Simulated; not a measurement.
Theory: DFT PBE, scalar-relativistic, plane waves, PAW. All cells share a 420 eV cutoff and Γ-centred k meshes spaced at most about 0.3 Å⁻¹ (about 0.25 or finer for metals, 2π included). No spin polarisation.

All energies are static (0 K, no zero-point motion).

Compare these two cells of Li₃Pb, each relaxed at this level.

A.

```cif
data_structure
_symmetry_space_group_name_H-M 'Fm-3m'
_symmetry_Int_Tables_number 225
_cell_length_a 6.6982
_cell_length_b 6.6982
_cell_length_c 6.6982
_cell_angle_alpha 90.000
_cell_angle_beta 90.000
_cell_angle_gamma 90.000
_cell_volume 300.52
loop_
_atom_site_label
_atom_site_type_symbol
_atom_site_symmetry_multiplicity
_atom_site_Wyckoff_symbol
_atom_site_fract_x
_atom_site_fract_y
_atom_site_fract_z
_atom_site_occupancy
Li1 Li 4 b 0.50000 0.00000 0.00000 1
Li2 Li 8 c 0.25000 0.75000 0.75000 1
Pb1 Pb 4 a 0.00000 0.00000 0.00000 1
```

B.

```cif
data_structure
_symmetry_space_group_name_H-M 'Pm-3m'
_symmetry_Int_Tables_number 221
_cell_length_a 4.2909
_cell_length_b 4.2909
_cell_length_c 4.2909
_cell_angle_alpha 90.000
_cell_angle_beta 90.000
_cell_angle_gamma 90.000
_cell_volume 79.00
loop_
_atom_site_label
_atom_site_type_symbol
_atom_site_symmetry_multiplicity
_atom_site_Wyckoff_symbol
_atom_site_fract_x
_atom_site_fract_y
_atom_site_fract_z
_atom_site_occupancy
Li1 Li 3 c 0.00000 0.50000 0.50000 1
Pb1 Pb 1 a 0.00000 0.00000 0.00000 1
```

Task: Which would you expect to be lower, and how large is the difference?

Result: A is lower, by 86 meV/atom. A has the BiF3 (D0_3) type, space group Fm-3m (No. 225), 18.8 Å³/atom and no gap on its mesh; B has the Cu3Au (L1_2) type, space group Pm-3m (No. 221), 19.8 Å³/atom and no gap. Counting all near atoms (those within 1.25 times the shortest distance at each site; a plus sign parts nearer from farther groups), A has Li 8+6, Pb 8+6 and B has Li 12, Pb 12. The denser one is the lower, and pressure would at first widen the difference. In A, Li on a site of symmetry m-3m is surrounded by 8 Li at 2.90 Å and 6 Pb at 3.35 Å; Li on a site of symmetry -43m has 4 Li at 2.90 Å, 4 Pb at 2.90 Å and 6 Li at 3.35 Å; Pb has 8 Li at 2.90 Å and 6 Li at 3.35 Å. In B, Li has 4 Pb at 3.03 Å and 8 Li at 3.03 Å; around Pb lie 12 Li at 3.03 Å. Origin: A, reached from a cell as deposited in COD, among other starts; B, invented.

Spin–orbit coupling, which can matter for Pb, is left out. Cells relaxed within their symmetry can be saddle points.
